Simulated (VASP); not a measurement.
# ZrSiTe (P4/nmm) in VASP: a series of runs

One crystal, ZrSiTe, is run at these levels: RPBE, PBE; tasks: single point.

Program: VASP 6.6.1. These are calculated values, not measurements. Logs are shortened: lines on timing, memory, paths and dates and some standing lists are left out, and cuts for length are marked.

## (1) The crystal as given

Symmetry: P4/nmm, No. 129, tetragonal system. The conventional cell has a = 3.690 Å, b = 3.690 Å, c = 9.560 Å, α = 90.00°, β = 90.00°, γ = 90.00°. Around Te (site symmetry 4mm) lie 4 Zr at 2.89 Å. Around Zr (site symmetry 4mm) lie 4 Si at 2.87 Å and 4 Te at 2.89 Å. Si (site symmetry -4m2) is surrounded by 4 Si at 2.61 Å and 4 Zr at 2.87 Å.

## (2) Single point, RPBE

Input file INCAR:

```
  ALGO = Fast
  EDIFF = 1E-7
  ENCUT = 520
  GGA = RP
  ISIF = 2
  ISMEAR = 0
  LASPH = True
  LCHARG = False
  LREAL = False
  LWAVE = False
  NBANDS = 31
  NELM = 100
  PREC = Accurate
  SIGMA = 0.1
```

Input file KPOINTS:

```
k-points
0
Gamma
  7 7 3
```

Input file POSCAR:

```
ZrSiTe
3.69
    1.000000000000      0.000000000000      0.000000000000
    0.000000000000      1.000000000000      0.000000000000
    0.000000000000      0.000000000000      2.590785907859
Te Zr Si
2 2 2
Direct
    0.5000000000      0.0000000000      0.3600000000
    0.0000000000      0.5000000000      0.6400000000
    0.5000000000      0.0000000000      0.7700000000
    0.0000000000      0.5000000000      0.2300000000
    0.5000000000      0.5000000000      0.0000000000
    0.0000000000      0.0000000000      0.0000000000
```

Potentials or basis: VASP PAW PBE potentials, release 64 (Te, Zr_sv, Si).

On the command line:

```
> cat potpaw_PBE.64/Te/POTCAR potpaw_PBE.64/Zr_sv/POTCAR potpaw_PBE.64/Si/POTCAR > POTCAR
> mpirun -np 1 vasp_std > vasp.out
```

OUTCAR:

```text
EDIFF = 1E-7
   ENCUT = 520
   GGA = RP
   ISIF = 2
   ISMEAR = 0
   LASPH = True
   LREAL = False
   NELM = 100
   PREC = Accurate

 ion  position               nearest neighbor table
   1  0.500  0.000  0.360-   4 2.89   4 2.89   4 2.89   4 2.89
   2  0.000  0.500  0.640-   3 2.89   3 2.89   3 2.89   3 2.89
   3  0.500  0.000  0.770-   5 2.87   6 2.87   5 2.87   6 2.87   2 2.89   2 2.89   2 2.89   2 2.89

   4  0.000  0.500  0.230-   5 2.87   6 2.87   6 2.87   5 2.87   1 2.89   1 2.89   1 2.89   1 2.89

   5  0.500  0.500  0.000-   6 2.61   6 2.61   6 2.61   6 2.61   4 2.87   4 2.87   3 2.87   3 2.87

   6  0.000  0.000  0.000-   5 2.61   5 2.61   5 2.61   5 2.61   4 2.87   3 2.87   3 2.87   4 2.87

  LATTYP: Found a simple tetragonal cell.
 ALAT       =     3.6900000000
 C/A-ratio  =     2.5907859079

  Lattice vectors:

 A1 = (   3.6900000000,   0.0000000000,   0.0000000000)
 A2 = (   0.0000000000,   3.6900000000,   0.0000000000)
 A3 = (   0.0000000000,   0.0000000000,   9.5600000000)

Analysis of symmetry for initial positions (statically):
=====================================================================
 Subroutine PRICEL returns:
 Original cell was already a primitive cell.

 Routine SETGRP: Setting up the symmetry group for a
 simple tetragonal supercell.

 Subroutine GETGRP returns: Found 16 space group operations
 (whereof  8 operations were pure point group operations)
 out of a pool of 16 trial point group operations.

The static configuration has the point symmetry D_2d.
 The point group associated with its full space group is D_4h.

Analysis of symmetry for dynamics (positions and initial velocities):
=====================================================================
 Subroutine PRICEL returns:
 Original cell was already a primitive cell.

 Routine SETGRP: Setting up the symmetry group for a
 simple tetragonal supercell.

 Subroutine GETGRP returns: Found 16 space group operations
 (whereof  8 operations were pure point group operations)
 out of a pool of 16 trial point group operations.

The dynamic configuration has the point symmetry D_2d.
 The point group associated with its full space group is D_4h.

 Subroutine INISYM returns: Found 16 space group operations
 (whereof  8 operations are pure point group operations),
 and found     1 'primitive' translations

----------------------------------------------------------------------------------------

                                     Primitive cell

  volume of cell :     130.1699

  direct lattice vectors                    reciprocal lattice vectors
     3.690000000  0.000000000  0.000000000     0.271002710  0.000000000  0.000000000
     0.000000000  3.690000000  0.000000000     0.000000000  0.271002710  0.000000000
     0.000000000  0.000000000  9.560000000     0.000000000  0.000000000  0.104602510

  length of vectors
     3.690000000  3.690000000  9.560000000     0.271002710  0.271002710  0.104602510

  position of ions in fractional coordinates (direct lattice)
     0.500000000  0.000000000  0.360000000
     0.000000000  0.500000000  0.640000000
     0.500000000  0.000000000  0.770000000
     0.000000000  0.500000000  0.230000000
     0.500000000  0.500000000  0.000000000
     0.000000000  0.000000000  0.000000000

  ion indices of the primitive-cell ions
   primitive index   ion index
                 1           1
                 2           2
                 3           3
                 4           4
                 5           5
                 6           6

----------------------------------------------------------------------------------------

 KPOINTS: k-points

Automatic generation of k-mesh.
 Grid dimensions read from file:
 generate k-points for:    7    7    3

 Generating k-lattice:

  Cartesian coordinates                     Fractional coordinates (reciprocal lattice)
     0.038714673  0.000000000  0.000000000     0.142857143  0.000000000  0.000000000
     0.000000000  0.038714673  0.000000000     0.000000000  0.142857143  0.000000000
     0.000000000  0.000000000  0.034867503     0.000000000  0.000000000  0.333333333

  Length of vectors
     0.038714673  0.038714673  0.034867503

  Shift w.r.t. Gamma in fractional coordinates (k-lattice)
     0.000000000  0.000000000  0.000000000

 Subroutine IBZKPT returns following result:
 ===========================================

 Found     20 irreducible k-points:

 Following reciprocal coordinates:
            Coordinates               Weight
  0.000000  0.000000  0.000000      1.000000
  0.142857  0.000000  0.000000      4.000000
  0.285714  0.000000  0.000000      4.000000
  0.428571  0.000000  0.000000      4.000000
  0.142857  0.142857  0.000000      4.000000
  0.285714  0.142857  0.000000      8.000000
[... 12 lines left out ...]
  0.428571  0.285714  0.333333     16.000000
  0.428571  0.428571  0.333333      8.000000
   k-points           NKPTS =     20   k-points in BZ     NKDIM =     20   number of bands    NBANDS=     31
   number of dos      NEDOS =    301   number of ions     NIONS =      6
   total plane-waves  NPLWV =  56448
   dimension x,y,z NGX =    28 NGY =   28 NGZ =   72
   dimension x,y,z NGXF=    56 NGYF=   56 NGZF=  144
   ions per type =               2   2   2
   NGX,Y,Z   is equivalent  to a cutoff of  12.61, 12.61, 12.52 a.u.
   NGXF,Y,Z  is equivalent  to a cutoff of  25.23, 25.23, 25.04 a.u.
 SYSTEM =  unknown system
   PREC   = accura    normal or accurate (medium, high low for compatibility)
   ISTART =      0    job   : 0-new  1-cont  2-samecut
   ICHARG =      2    charge: 1-file 2-atom 10-const
   ISPIN  =      1    spin polarized calculation?
   LNONCOLLINEAR =      F non collinear calculations
   LSORBIT =      F    spin-orbit coupling
   LASPH  =      T    aspherical Exc in radial PAW
   ENCUT  =  520.0 eV  38.22 Ry    6.18 a.u.   6.86  6.86 17.78*2*pi/ulx,y,z
   NELM   =    100;   NELMIN=  2; NELMDL= -5     # of ELM steps
   EDIFF  = 0.1E-06   stopping-criterion for ELM
   LREAL  =      F    real-space projection
   EDIFFG = 0.1E-05   stopping-criterion for IOM
   NSW    =      0    number of steps for IOM
   IBRION =     -1    ionic relax: 0-MD 1-quasi-New 2-CG
   NFREE  =      0    steps in history (QN), initial steepest desc. (CG)
   ISIF   =      2    stress and relaxation
   ISYM   =      2    0-nonsym 1-usesym 2-fastsym
   POTIM  = 0.5000    time-step for ionic-motion
   TEBEG  =    0.0;   TEEND  =   0.0 temperature during run
   PSTRESS=    0.0 pullay stress
   NELECT =      44.0000    total number of electrons
   NUPDOWN=      -1.0000    fix difference up-down
   EMIN   =  10.00;   EMAX   =-10.00  energy-range for DOS
   EFERMI =   0.00;   METHOD = LEGACY
   ISMEAR =     0;   SIGMA  =   0.10  broadening in eV -4-tet -1-fermi 0-gaus
   EFERMI_NEDOS =   21; number of points for ismear=-14 and -15
   IALGO  =     68    algorithm
   IMIX   =      4    mixing-type and parameters
     AMIX     =   0.40;   BMIX     =  1.00
     AMIX_MAG =   1.60;   BMIX_MAG =  1.00
  volume/ion in A,a.u.               =      21.69       146.40
  Fermi-wavevector in a.u.,A,eV,Ry     =   1.140396  2.155035 17.694404  1.300502
  Thomas-Fermi vector in A             =   2.277098
   LORBIT       =      0    0 simple, 1 ext, 2 COOP (PROOUT), +10 PAW based schemes
   GGA     = RP    functional components
   LHFCALC =     F    Hartree Fock is set to
   AEXX    =    0.0000 exact exchange contribution
   IVDW    =     0    specifies the selected vdW correction
   LEPSILON=     F    determine dielectric tensor
   LRPA    =     F    only Hartree local field effects (RPA)
 non-spin polarized calculation
 RMM-DIIS sequential band-by-band and
 Gauss-broadening in eV      SIGMA  =   0.10
  energy-cutoff  :      520.00
  volume of cell :      130.17
 maximum number of plane-waves:      3523
 NGX is ok and might be reduce to    28
   NGX = 13   NGY = 13   NGZ = 35

 number of electron      44.0000000 magnetization

 Free energy of the ion-electron system (eV)
  ---------------------------------------------------
  ext. energy  EPLUGINS =         0.00000000
  ---------------------------------------------------
  free energy    TOTEN  =       -36.63502294 eV

  energy without entropy =      -36.62693545  energy(sigma->0) =      -36.63097920

 E-fermi :   9.0456     XC(G=0): -10.5938

 val. band max:        9.0340733141   @ k =   0.1429   0.1429   0.3333
 cond. band min:       9.1922312386   @ k =   0.4286   0.0000   0.0000
 fundamental gap:      0.1581579245
 Fermi energy:         9.0456099577

 k-point     1 :       0.0000    0.0000    0.0000
  band No.  band energies     occupation
      1     -40.1623      2.00000
      2     -40.1621      2.00000
      3     -18.2815      2.00000
      4     -18.2682      2.00000
      5     -18.1579      2.00000
      6     -18.1579      2.00000
[... 23 lines left out ...]
     30      12.6253      0.00000
     31      13.7318      0.00000

 k-point     2 :       0.1429    0.0000    0.0000
  band No.  band energies     occupation
      1     -40.1606      2.00000
      2     -40.1604      2.00000
      3     -18.2766      2.00000
      4     -18.2648      2.00000
      5     -18.1893      2.00000
      6     -18.1887      2.00000
[... 23 lines left out ...]
     30      12.1951      0.00000
     31      13.7183      0.00000

 k-point     3 :       0.2857    0.0000    0.0000
  band No.  band energies     occupation
      1     -40.1568      2.00000
      2     -40.1567      2.00000
      3     -18.2665      2.00000
      4     -18.2649      2.00000
      5     -18.2579      2.00000
      6     -18.2517      2.00000
[... 23 lines left out ...]
     30      11.7494      0.00000
     31      12.9690      0.00000

 k-point     4 :       0.4286    0.0000    0.0000
  band No.  band energies     occupation
      1     -40.1538      2.00000
      2     -40.1537      2.00000
      3     -18.3158      2.00000
      4     -18.3154      2.00000
      5     -18.2544      2.00000
      6     -18.2512      2.00000
[... 23 lines left out ...]
     30      12.5014      0.00000
     31      12.9885      0.00000

 k-point     5 :       0.1429    0.1429    0.0000
  band No.  band energies     occupation
      1     -40.1590      2.00000
      2     -40.1588      2.00000
      3     -18.2718      2.00000
      4     -18.2613      2.00000
      5     -18.1879      2.00000
      6     -18.1877      2.00000
[... 23 lines left out ...]
     30      12.3693      0.00000
     31      13.4809      0.00000
[... 406 lines left out ...]
     30      12.4248      0.00000
     31      13.0926      0.00000

 k-point    18 :       0.2857    0.2857    0.3333
  band No.  band energies     occupation
      1     -40.1515      2.00000
      2     -40.1514      2.00000
      3     -18.2532      2.00000
      4     -18.2516      2.00000
      5     -18.2452      2.00000
      6     -18.2394      2.00000
[... 23 lines left out ...]
     30      12.9638      0.00000
     31      12.9816      0.00000

 k-point    19 :       0.4286    0.2857    0.3333
  band No.  band energies     occupation
      1     -40.1485      2.00000
      2     -40.1485      2.00000
      3     -18.2957      2.00000
      4     -18.2955      2.00000
      5     -18.2412      2.00000
      6     -18.2404      2.00000
[... 23 lines left out ...]
     30      12.7815      0.00000
     31      13.2776      0.00000

 k-point    20 :       0.4286    0.4286    0.3333
  band No.  band energies     occupation
      1     -40.1456      2.00000
      2     -40.1456      2.00000
      3     -18.2862      2.00000
      4     -18.2845      2.00000
      5     -18.2842      2.00000
      6     -18.2824      2.00000
[... 23 lines left out ...]
     30      12.8098      0.00000
     31      13.3187      0.00000

------------------------ aborting loop because EDIFF is reached ----------------------------------------

  FORCE on cell =-STRESS in cart. coord.  units (eV):
  Direction    XX          YY          ZZ          XY          YZ          ZX
  --------------------------------------------------------------------------------------
  -------------------------------------------------------------------------------------
  Total        3.2103730      3.2103730      0.3251915      0.0000000     -0.0000000      0.0000000
  in kB       39.5144055     39.5144055      4.0025714      0.0000000     -0.0000000      0.0000000
  external PRESSURE =      27.6771275 kB  Pullay stress =       0.0000000 kB

 VOLUME and BASIS-vectors are now :
 -----------------------------------------------------------------------------
  energy-cutoff  :      520.00
  volume of cell :      130.17
      direct lattice vectors                 reciprocal lattice vectors
     3.690000000  0.000000000  0.000000000     0.271002710  0.000000000  0.000000000
     0.000000000  3.690000000  0.000000000     0.000000000  0.271002710  0.000000000
     0.000000000  0.000000000  9.560000000     0.000000000  0.000000000  0.104602510

 POSITION                                       TOTAL-FORCE (eV/Angst)
 -----------------------------------------------------------------------------------
      1.84500      0.00000      3.44160        -0.000000     -0.000000      0.437658
      0.00000      1.84500      6.11840         0.000000      0.000000     -0.437658
      1.84500      0.00000      7.36120         0.000000     -0.000000      1.110259
      0.00000      1.84500      2.19880        -0.000000     -0.000000     -1.110259
      1.84500      1.84500      0.00000        -0.000000      0.000000      0.000000
      0.00000      0.00000      0.00000        -0.000000     -0.000000      0.000000
 -----------------------------------------------------------------------------------
    total drift:                                0.000000      0.000000     -0.000000

  FREE ENERGIE OF THE ION-ELECTRON SYSTEM (eV)
  ---------------------------------------------------
  free  energy   TOTEN  =       -36.6350229401 eV

  energy  without entropy=      -36.6269354507  energy(sigma->0) =      -36.63097920
```

Run time: 3.9 min. Hardware: 1 thread of AMD EPYC 7R13 (Zen 3), shared host; peak memory 0.23 GiB.

Results:

| Quantity | Value |
| --- | --- |
| Free energy | -36.6350 eV |
| Pressure | 2.8 GPa |
| Largest force | 1.110 eV/Å |
| Band gap on the k mesh | none (metal or under the smearing width) |

Forces in eV/Å, atoms in the order of the input:
```
Te   0.000  0.000  0.438
Te   0.000  0.000 -0.438
Zr   0.000  0.000  1.110
Zr   0.000  0.000 -1.110
Si   0.000  0.000  0.000
Si   0.000  0.000  0.000
```

Stress tensor (GPa, compression positive):
```
3.95 0.00 0.00
0.00 3.95 0.00
0.00 0.00 0.40
```

Caveat: the PAW data sets were made with another functional, which shifts forces and pressure a little. Spin-orbit coupling is left out, which matters for the levels of Te.

[end of part 1 of 2]
